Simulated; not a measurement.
NbAs₂ at several levels of theory

One geometry, relaxed with PBE, and single points on it; plane waves with PAW potentials, scalar-relativistic unless the row names spin-orbit coupling. No spin polarisation. Meshes are on the primitive cell of 6 atoms. Gaps are the least over mesh and band path; pressure is positive in compression. Smearing is Gaussian, 0.10 eV.

```
CELL_PARAMETERS angstrom
4.71742 -1.70525 -0.00148
4.71742 1.70525 -0.00148
-3.86042 0.00000 6.85559
ATOMIC_POSITIONS crystal
Nb 0.15684 0.15684 0.19583
Nb 0.84316 0.84316 0.80417
As 0.40519 0.40519 0.10682
As 0.59481 0.59481 0.89318
As 0.85857 0.85857 0.47149
As 0.14143 0.14143 0.52851
```

| level | cutoff (eV) | k mesh | gap (eV) | pressure (GPa) | rough cost with bands (core-min) |
| --- | --- | --- | --- | --- | --- |
| PBE | 420 | 12×12×6 | 0 | 0.0 | 11 |

**Question.** What does PBEsol give on the same cell?

**Answer.**
```
 level cutoff (eV) k mesh gap (eV) pressure (GPa) rough cost with bands (core-min)
PBEsol          420  12×12×6         0            -4.9                                11
```

Hardware used for the timed run behind this: one thread of Intel Xeon at 2.5 GHz (Skylake/Cascade Lake). The host was shared, and the program was a development build.
